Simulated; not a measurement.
# Ti (P6/mmm): further runs

Runs on Ti. Level: LDA. Tasks: single point, equation of state.

All numbers are computed with an electronic-structure code; they aren't measurements. Logs are shortened: lines on timing, memory, paths and dates and some standing lists are left out, and cuts for length are marked.

## 1. Starting point

The structure is hexagonal, space group P6/mmm (No. 191). Conventional cell: a = 4.567 Å, b = 4.567 Å, c = 2.826 Å, α = 90.00°, β = 90.00°, γ = 120.00°. Ti (site symmetry -6m2) has 11 Ti at 2.64 to 2.99 Å as nearest neighbours. Ti (site symmetry 6/mmm) is surrounded by 14 Ti at 2.83 to 2.99 Å.

This isn't the form of Ti at room conditions, which is hcp.

## 2. Single point, LDA, 16.00 Å³/atom (volume scaled by 0.94)

input.yaml

```yaml
crystal:
  lattice:
    - [4.4741369374, 0.0, 0.0]
    - [-2.2370684687, 3.8747162478, 0.0]
    - [0.0, 0.0, 2.7685496267]
  atoms:
    - { symbol: Ti, position: [0.6666666667, 0.3333333333, 0.5] }
    - { symbol: Ti, position: [0.3333333333, 0.6666666667, 0.5] }
    - { symbol: Ti, position: [0.0, 0.0, 0.0] }
hamiltonian:
  xc: lda
  pseudopotentials: { kind: paw }
kpoints:
  mp_grid: { grid: [7, 7, 9] }
scf:
  occupations: { method: fermi_dirac, width: 0.05 }
output:
  forces: true
  stress: true
  eigenvalues: true
```

Potentials or basis: built-in PAW.

On the command line:

```console
> dft run input.yaml --threads 2 --pin off --max-ram 5632MiB --backend cpu --events-out ev --progress --plain --runs-dir out
```

What it wrote:

```text
Warning: RAYON_NUM_THREADS=2 ignored (pool sized by the plan → 2); use --threads N
Engine: dft, x86_64-unknown-linux-gnu
Pseudopotentials: kind: paw
Pseudopotential: Ti, paw, valence charge 12, recommended cutoff 420 eV (normal), Ti.paw
Functional definition: SPW92
  exchange = slater_x
  correlation = pw_c
Crystal: 3 atoms, lattice volume = 47.996 Å³
Basis set: ecut = 420 eV, 939 PW (Γ)
Bands: 22, of which v1, the nominal top of the filled ones, is band 18 counted from 1 (17 counted from 0)
Symmetry: 24 space group operations
Space group: P6/mmm (ITA 191), of the structure as read, at distance tolerance 3.6e-5 Å
k-points: 40 of 441
Non-local potential: Ti, projectors of the file, l = 0: 3, l = 1: 2, l = 2: 3, l = 3: 1
PAW form: soft (Blöchl's): semilocal exchange-correlation on the pseudo side does not see the compensation charge
PAW frozen core: Ti, regenerated for the run's functional, and the local potential with it (the file was generated under x = pbe(κ = 0.804, μ = 0.2195149727645171), c = pbe(β = 0.06672455060314922))
PAW one-centre angular grid: Ti, 590 points (default); XC on 64 Gauss nodes
Initial density: superposition of atomic densities (neutral atoms: chi_scale 0, normalization atom), corrected by the library's trained network
Initial wavefunctions: pseudopotential atomic-orbital guess
Functional: x = slater, c = lda
SCF iter   1: F=—  HF=-7351.002794 eV  |F-HF|=—  |Δ(HF+E_count)|=         —  Δρ=1.17e-2  dr2=6.72e-2  ethr=1.77e-3  ⟨swp⟩=4.1  Hψ=3102  notcnv=0
preconditioner: auto → none  [metal: Δε(μ)=0.014 eV  Ē_g=2.574 eV  σ=0.050 eV  W_gap=0.07  n_scr=8 (ndim 8)  ℏωp=18.6 eV  f_vac=0.000  D(μ)=2.57/eV (n_scr^D=26)  sad-step TF]
SCF iter   2: F=—  HF=-7350.991796 eV  |F-HF|=—  |Δ(HF+E_count)|=   1.10e-2  Δρ=6.64e-3  dr2=2.71e-2  ethr=1.87e-4  ⟨swp⟩=2.0  Hψ=1319  notcnv=0
SCF iter   3: F=—  HF=-7350.987010 eV  |F-HF|=—  |Δ(HF+E_count)|=   4.79e-3  Δρ=6.23e-4  dr2=2.13e-4  ethr=7.53e-5  ⟨swp⟩=2.0  Hψ=1214  notcnv=0
SCF iter   4: F=—  HF=-7350.987005 eV  |F-HF|=—  |Δ(HF+E_count)|=   4.58e-6  Δρ=2.22e-4  dr2=2.85e-5  ethr=5.92e-7  ⟨swp⟩=2.5  Hψ=1528  notcnv=0
SCF iter   5: F=—  HF=-7350.986996 eV  |F-HF|=—  |Δ(HF+E_count)|=   9.76e-6  Δρ=7.84e-5  dr2=3.33e-6  ethr=7.92e-8  ⟨swp⟩=2.1  Hψ=1169  notcnv=0
SCF iter   6: F=—  HF=-7350.986995 eV  |F-HF|=—  |Δ(HF+E_count)|=   6.36e-7  Δρ=1.60e-5  dr2=1.27e-7  ethr=9.24e-9  ⟨swp⟩=2.1  Hψ=1167  notcnv=0
SCF iter   7: F=-7350.986995 eV  HF=-7350.986995 eV  |F-HF|=1.83e-9  |Δ(HF+E_count)|=   3.27e-8  Δρ=1.67e-6  dr2=2.07e-9  ethr=2.78e-10  ⟨swp⟩=4.8  Hψ=3128  notcnv=0
SCF 1 converged in 7 iterations: F = -7350.986995 eV  dr2 = 2.07e-9
SCF converged after 7 iterations
Free energy (F): -7350.986995 eV
Harris-Foulkes:  -7350.986995 eV  (|F-HF|=1.83e-9)
Internal energy: -7350.963550 eV  (E = F + TS)
E sigma→0 (E₀):  -7350.975272 eV
Entropy (-TS):   -0.023445 eV (-7.815 meV/atom)
Fermi energy:    14.274952 eV
--- Per-component energies (eV) ---
  E_band       = -426.259941
  E_kinetic    = 822.830167
  E_local      = -2324.448653  (includes V_loc(G=0)·N_el)
  E_nonlocal   = 37.049297
  E_hartree    = 961.119697
  E_xc         = -291.628913
  E_vxc        = -367.082140  (∫ρ·V_xc dr)
  E_paw        = -2998.103085  (= ΣΔE_a)
  E_vpaw       = -516.847235  (= ΣTr[D̂ρ^β])
  E_aug_tail   = 0.000280  (compensation charges beyond the density's cutoff)
  E_ewald      = -3558.760190
  E_core_change = 0.977851  (= ΣΔE_core)
  E_smearing   = -0.023445  (= −TS)
  E_closure    = 0.000000  (closes the sum)
  Σ components = -7350.986995   (vs F -7350.986995, Δ=0.00e0)
--- Forces (eV/Å), atoms counted from 1 ---
  atom   1  Ti    -0.00000000    -0.00000000    -0.00000000
  atom   2  Ti    -0.00000000     0.00000000     0.00000000
  atom   3  Ti    -0.00000000     0.00000000     0.00000000
  max |Σ_I F_I| component: 1.11e-16 eV/Å
--- Stress (GPa, compression-positive) ---
       -1.483985       0.000000      -0.000000
        0.000000      -1.483985      -0.000000
       -0.000000      -0.000000      -0.598915
  P = ⅓ Tr σ = -1.1890 GPa (-11.890 kbar)
--- Band table (eV; the first three rows and the last of 40) ---
  k-point 0: bands = ["-41.8643", "-41.6073", "-41.3980", "-18.5271", "-18.5271", "-18.4735", "-18.4735", "-18.0684", "-17.8381", "-17.7444", "-17.7198", "-17.7198", "8.1341", "12.1316", "13.5713", "13.5713", "13.6809", "13.6809", "14.2487", "14.9631", "15.6210", "15.6210"]
  k-point 1: bands = ["-41.8526", "-41.6014", "-41.3897", "-18.5115", "-18.5115", "-18.4640", "-18.4640", "-18.1313", "-17.9152", "-17.8079", "-17.7218", "-17.7218", "8.4310", "12.3727", "13.3526", "13.3526", "13.5260", "13.5260", "14.6470", "15.2245", "15.5396", "15.5396"]
  k-point 2: bands = ["-41.8224", "-41.5868", "-41.3686", "-18.4710", "-18.4710", "-18.4400", "-18.4400", "-18.2867", "-18.1092", "-17.9667", "-17.7278", "-17.7278", "9.2593", "12.8371", "12.8371", "12.9190", "13.1578", "13.1578", "15.5046", "15.5046", "15.7603", "15.9486"]
  k-point 39: bands = ["-41.7619", "-41.4678", "-41.4246", "-18.7383", "-18.5752", "-18.5081", "-18.3007", "-18.2395", "-18.2041", "-18.1360", "-17.9883", "-17.6542", "11.4832", "12.4158", "12.8563", "13.1737", "13.1887", "13.3857", "14.4994", "14.9299", "15.1866", "15.5607"]
```

Wall time 1.5 s (2 threads of AMD EPYC 7R13 (Zen 3), shared host); peak memory 0.37 GiB.

Results:

| Property | Result |
| --- | --- |
| Free energy | -7350.9870 eV |
| Pressure | -1.2 GPa |
| Band gap on the k mesh | none (metal or under the smearing width) |

Caveat: the PAW data sets come from PBE, with cores solved anew for the run's functional, which leaves a small shift of forces and pressure.

## 3. Single point, LDA, 16.34 Å³/atom (volume scaled by 0.96)

input.yaml: that of step 2 with these lines changed.

```diff
@@ -2,5 +2,5 @@
   lattice:
-    - [4.4741369374, 0.0, 0.0]
-    - [-2.2370684687, 3.8747162478, 0.0]
-    - [0.0, 0.0, 2.7685496267]
+    - [4.5056459821, 0.0, 0.0]
+    - [-2.252822991, 3.9020038809, 0.0]
+    - [0.0, 0.0, 2.7880470975]
   atoms:
```

Potentials or basis: built-in PAW.

On the command line:

```console
> dft run input.yaml --threads 2 --pin off --max-ram 5632MiB --backend cpu --events-out ev --progress --plain --runs-dir out
```

Run time: 1.4 s. Hardware: 2 threads of AMD EPYC 7R13 (Zen 3), shared host; peak memory 0.38 GiB.

Results (log left out):

* Free energy: -7350.9713 eV
* Pressure: -3.7 GPa
* Band gap on the k mesh: none (metal or under the smearing width)

Caveat: the PAW data sets come from PBE, with cores solved anew for the run's functional, which leaves a small shift of forces and pressure.

## 4. Single point, LDA, 16.68 Å³/atom (volume scaled by 0.98)

input.yaml: that of step 3 with these lines changed.

```diff
@@ -2,5 +2,5 @@
   lattice:
-    - [4.5056459821, 0.0, 0.0]
-    - [-2.252822991, 3.9020038809, 0.0]
-    - [0.0, 0.0, 2.7880470975]
+    - [4.5367203846, 0.0, 0.0]
+    - [-2.2683601923, 3.9289151029, 0.0]
+    - [0.0, 0.0, 2.8072756161]
   atoms:
```

On the command line:

```console
> dft run input.yaml --threads 2 --pin off --max-ram 5632MiB --backend cpu --events-out ev --progress --plain --runs-dir out
```

Wall time 1.4 s (2 threads of AMD EPYC 7R13 (Zen 3), shared host); peak memory 0.38 GiB.

It converged, with:

```
Free energy            : -7350.9403 eV
Pressure               : -6.0 GPa
Band gap on the k mesh : none (metal or under the smearing width)
```

Caveat: the PAW data sets come from PBE, with cores solved anew for the run's functional, which leaves a small shift of forces and pressure.

## 5. Single point, LDA, 17.02 Å³/atom

input.yaml: that of step 4 with these lines changed.

```diff
@@ -2,5 +2,5 @@
   lattice:
-    - [4.5367203846, 0.0, 0.0]
-    - [-2.2683601923, 3.9289151029, 0.0]
-    - [0.0, 0.0, 2.8072756161]
+    - [4.5673748306, 0.0, 0.0]
+    - [-2.2836874153, 3.9554626319, 0.0]
+    - [0.0, 0.0, 2.82624427]
   atoms:
@@ -20 +20,5 @@
   eigenvalues: true
+  write_density: true
+  write_potential: true
+  elf: true
+  volumetric_format: npy
```

On the command line:

```console
> dft run input.yaml --threads 2 --pin off --max-ram 5632MiB --backend cpu --events-out ev --progress --plain --runs-dir out
```

Run time: 2.3 s. Hardware: 2 threads of AMD EPYC 7R13 (Zen 3), shared host; peak memory 0.38 GiB.

The run converged. Its results:

| Property | Result |
| --- | --- |
| Free energy | -7350.8955 eV |
| Pressure | -8.0 GPa |
| Band gap on the k mesh | none (metal or under the smearing width) |

Caveat: the PAW data sets come from PBE, with cores solved anew for the run's functional, which leaves a small shift of forces and pressure.

## 6. Single point, LDA, 17.36 Å³/atom (volume scaled by 1.02)

input.yaml: that of step 5 with these lines changed.

```diff
@@ -2,5 +2,5 @@
   lattice:
-    - [4.5673748306, 0.0, 0.0]
-    - [-2.2836874153, 3.9554626319, 0.0]
-    - [0.0, 0.0, 2.82624427]
+    - [4.5976232276, 0.0, 0.0]
+    - [-2.2988116138, 3.9816585121, 0.0]
+    - [0.0, 0.0, 2.8449616649]
   atoms:
```

Potentials or basis: built-in PAW.

On the command line:

```console
> dft run input.yaml --threads 2 --pin off --max-ram 5632MiB --backend cpu --events-out ev --progress --plain --runs-dir out
```

Wall time 2.1 s (2 threads of AMD EPYC 7R13 (Zen 3), shared host); peak memory 0.38 GiB.

The run converged. Its results:

```
Free energy            : -7350.8381 eV
Pressure               : -9.9 GPa
Band gap on the k mesh : none (metal or under the smearing width)
```

Caveat: the PAW data sets come from PBE, with cores solved anew for the run's functional, which leaves a small shift of forces and pressure.

## 7. Single point, LDA, 17.70 Å³/atom (volume scaled by 1.04)

input.yaml: that of step 6 with these lines changed.

```diff
@@ -2,5 +2,5 @@
   lattice:
-    - [4.5976232276, 0.0, 0.0]
-    - [-2.2988116138, 3.9816585121, 0.0]
-    - [0.0, 0.0, 2.8449616649]
+    - [4.6274787604, 0.0, 0.0]
+    - [-2.3137393802, 4.007514162, 0.0]
+    - [0.0, 0.0, 2.8634359596]
   atoms:
@@ -20,5 +20 @@
   eigenvalues: true
-  write_density: true
-  write_potential: true
-  elf: true
-  volumetric_format: npy
```

On the command line:

```console
> dft run input.yaml --threads 2 --pin off --max-ram 5632MiB --backend cpu --events-out ev --progress --plain --runs-dir out
```

Wall time 1.3 s (2 threads of AMD EPYC 7R13 (Zen 3), shared host); peak memory 0.36 GiB.

Results (log left out):

- Free energy: -7350.7694 eV
- Pressure: -11.6 GPa
- Band gap on the k mesh: none (metal or under the smearing width)

Caveat: the PAW data sets come from PBE, with cores solved anew for the run's functional, which leaves a small shift of forces and pressure.

## 8. Single point, LDA, 18.04 Å³/atom (volume scaled by 1.06)

input.yaml: that of step 7 with these lines changed.

```diff
@@ -2,5 +2,5 @@
   lattice:
-    - [4.6274787604, 0.0, 0.0]
-    - [-2.3137393802, 4.007514162, 0.0]
-    - [0.0, 0.0, 2.8634359596]
+    - [4.6569539421, 0.0, 0.0]
+    - [-2.328476971, 4.0330404181, 0.0]
+    - [0.0, 0.0, 2.881674897]
   atoms:
```

On the command line:

```console
> dft run input.yaml --threads 2 --pin off --max-ram 5632MiB --backend cpu --events-out ev --progress --plain --runs-dir out
```

Wall time 2 s (2 threads of AMD EPYC 7R13 (Zen 3), shared host); peak memory 0.38 GiB.

It converged, with:

```yaml
Free_energy: -7350.6904 eV
Pressure: -13.1 GPa
Band_gap_on_the_k_mesh: none (metal or under the smearing width)
```

Caveat: the PAW data sets come from PBE, with cores solved anew for the run's functional, which leaves a small shift of forces and pressure.

## 9. Equation of state, LDA

Potentials or basis: built-in PAW.

No new run: the results of the series are fitted here.

What came out:

| Quantity | Value |
| --- | --- |
| Equilibrium volume | 15.85 Å³/atom (rough: see the caveat) |
| Bulk modulus at fixed shape and positions | 129 GPa (rough) |

Energy against volume, from the lowest point:
| volume (Å³/atom) | energy (meV/atom) |
| --- | --- |
| 15.999 | 0.00 |
| 16.339 | 5.24 |
| 16.679 | 15.57 |
| 17.020 | 30.51 |
| 17.360 | 49.62 |
| 17.701 | 72.53 |
| 18.041 | 98.85 |

Caveat: the minimum lies near or beyond the end of the volumes run; the cell was scaled at fixed shape and fractional positions, which overstates the stiffness of a crystal with free parameters, most of all of layers and chains.
